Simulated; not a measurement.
# Relaxing Ga2Pt

Method: DFT PBEsol, scalar-relativistic, plane waves, PAW. Run with 420 eV cutoff, 8×8×6 k-mesh, Gaussian smearing of 0.10 eV, no spin polarisation.

What was changed: biaxial strain in the a-b plane, c and atoms relaxed: -1.0 %.

Spin–orbit coupling is left out, which can shift energies with elements as heavy as these.

Command:

```bash
dft run input.yaml --threads 1 --pin off --max-ram 2560MiB --backend cpu --events-out ev --progress --plain --runs-dir out
```

Input:

```yaml
crystal:
  lattice:
    - [2.9301229827, 2.9301229827, 0.0]
    - [-2.9301229827, 2.9301229827, 0.0]
    - [0.0, 0.0, 5.9549570112]
  atoms:
    - { symbol: Ga, position: [0.0, 0.5, 0.75] }
    - { symbol: Ga, position: [0.5, 0.0, 0.75] }
    - { symbol: Ga, position: [0.5, 0.0, 0.25] }
    - { symbol: Ga, position: [0.0, 0.5, 0.25] }
    - { symbol: Pt, position: [0.0, 0.0, 0.0] }
    - { symbol: Pt, position: [0.5, 0.5, 0.5] }
basis:
  ecutwfc: 420
kpoints:
  mp_grid: { grid: [8, 8, 6] }
hamiltonian:
  xc: pbesol
scf:
  occupations: { method: gaussian, width: 0.1 }
output:
  forces: true
  stress: true
  eigenvalues: true
relax:
  adjacent_minimum: "off"
  f_tol: 0.008
  max_steps: 40
  cell: { stress_tol: 0.015, fix: [a, b, gamma] }
```

F is the free energy. Steps run on the plane waves of an earlier cell, but the last one, and at times one on the way, on a freshly chosen basis, so a repeated geometry can differ a little in energy. The held parts of the cell keep their stress, so P needn't end at zero.

Steps:

```tsv
step	F − F(1) (eV)	largest force component (eV/Å)	V (Å³/atom)	P (GPa)
1	0.0000	0.000	17.042	2.00
2	-0.0050	0.000	17.214	0.58
3	-0.0050	0.000	17.217	0.55
4	-0.0054	0.000	17.217	0.55
```

Relaxed structure:

```yaml
crystal:
  lattice:
    - [2.93012, 2.93012, 0.00000]
    - [-2.93012, 2.93012, 0.00000]
    - [0.00000, 0.00000, 6.01603]
  atoms:
    - { symbol: Ga, position: [0.00000, 0.50000, 0.75000] }
    - { symbol: Ga, position: [0.50000, 0.00000, 0.75000] }
    - { symbol: Ga, position: [0.50000, 0.00000, 0.25000] }
    - { symbol: Ga, position: [0.00000, 0.50000, 0.25000] }
    - { symbol: Pt, position: [0.00000, 0.00000, 0.00000] }
    - { symbol: Pt, position: [0.50000, 0.50000, 0.50000] }
```

The structure is tetragonal, space group I4/mmm (No. 139). The conventional cell has a = 4.144 Å, b = 4.144 Å, c = 6.016 Å, α = 90.00°, β = 90.00°, γ = 90.00°. Around Ga (site symmetry -4m2) lie 4 Pt at 2.56 Å and 6 Ga at 2.93 to 3.01 Å. Around Pt (site symmetry 4/mmm) lie 8 Ga at 2.56 Å.

The run converged. The run took 85 s on 1 thread of Arm Neoverse V1, on a shared host, peak memory 0.53 GiB.